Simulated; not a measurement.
Runs of the program on CsO2. The structure is tetragonal, space group I4/mmm (No. 139). Conventional cell: a = 4.477 Å, b = 4.477 Å, c = 7.350 Å, α = 90.00°, β = 90.00°, γ = 90.00°. Around Cs (site symmetry 4/mmm) lie 10 O at 3.08 to 3.22 Å. O (site symmetry 4mm) has 1 O at 1.19 Å as nearest neighbours.

| level | cutoff (eV) | gap on the mesh (eV) | pressure (GPa) | largest force (eV/Å) |
| --- | --- | --- | --- | --- |
| PBEsol | 420 | none | 5.4 | 8.61 |
| revPBE | 420 | none | 9.2 | 9.60 |
| PBE | 420 | none | (c) | (a) |
| RPBE | 420 | none | (b) | 9.72 |
| r2SCAN | 500 | none | 6.1 | 8.92 |

Alike in all rows: task band structure; potentials or basis built-in PAW; no spin polarisation; cell as given; k mesh 8 × 8 × 8; smearing fermi-dirac 0.05 eV.

Problem. Fill in the values left out.

Solution. (a) 9.23; (b) 9.7; (c) 7.4.

Caveats: spin-orbit coupling is left out, which moves the levels of the heavy elements; an odd number of electrons without spin polarisation forces a metal; a magnetic or distorted state may lie lower; the PAW data sets come from PBE, with cores solved anew for the run's functional, which leaves a small shift of forces and pressure (some runs).

A k mesh can miss the band edges, and the runs leave out spin-orbit coupling on Cs.

A gap of «none» marks a metal or a gap under the smearing width.

Wall times with 3 atoms in the input: PBEsol band structure, 4.4 s; PBE band structure, 4.5 s; revPBE band structure, 4.7 s; RPBE band structure, 5.5 s; r2SCAN band structure, 10 s. They ran on 2 threads of Arm Neoverse V2. This isn't a like-for-like benchmark. The hosts were shared, so the times are rough. The program was a development build.
